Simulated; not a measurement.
**Stress against strain in YSi₂**

```xyz
3
Lattice="3.8300 0.0000 0.0000 -1.9150 3.3169 0.0000 0.0000 0.0000 4.1400" Properties=species:S:1:pos:R:3 pbc="T T T"
Y     0.0000    0.0000    0.0000
Si    0.0000    2.2113    2.0700
Si    1.9150    1.1056    2.0700
```

Atoms are numbered in the order listed.

The geometry is COD entry 4344493, unchecked; take it as a test cell.

Spin polarisation is left out, and whether a magnetic state lies lower isn't shown here.

These are results of DFT, PBEsol, all-electron LAPW, scalar-relativistic, not measurements.

Settings: a Γ-centred 12×12×10 k mesh, Fermi–Dirac smearing of 0.05 eV, basis error target 1 meV/atom, no spin polarisation.

The strain is applied along the Cartesian axes of the cell as listed (γ is the engineering shear, twice εxy = εyz = εzx). Fractional coordinates are held (clamped ions).

σ is the change of stress from the unstrained cell, whose pressure is 9.28 GPa (positive in compression); in σ tension is positive, so slopes are stress–strain coefficients at that pressure. In a metal the k mesh adds noise.

Only quantities that a quadratic follows smoothly over the whole series are listed; rougher ones are left out.

```csv
γ,σxy (GPa),σyz (GPa)
-0.0200,-1.23,-1.44
-0.0100,-0.56,-0.70
0.0000,0.00,0.00
0.0200,1.04,1.23
```

(1) Fit the series and read off the stiffness at zero strain.

(2) One run, at γ = 0.0100, is withheld. Predict its row.

Results:

(1) Least-squares fits y = p0 + p1 x + p2 x² to the rows give σxy (GPa): p1 = 56.5, p2 = -270; σyz (GPa): p1 = 66.8, p2 = -260.

(2) The fits give 0.55, 0.64; the run gave 0.51, 0.64.

Time and hardware: 5 timed runs behind this (inputs of 3 atoms) took 63 s to 4.2 min of wall time each (median 3.9 min), on one thread of Arm Neoverse V1 or Arm Neoverse V2. Launch command: `dft run input.yaml --threads 1 --pin off --max-ram 4096MiB --backend cpu --events-out ev --progress --plain --runs-dir out`. The hosts were shared, so the times are rough. The program was a development build.
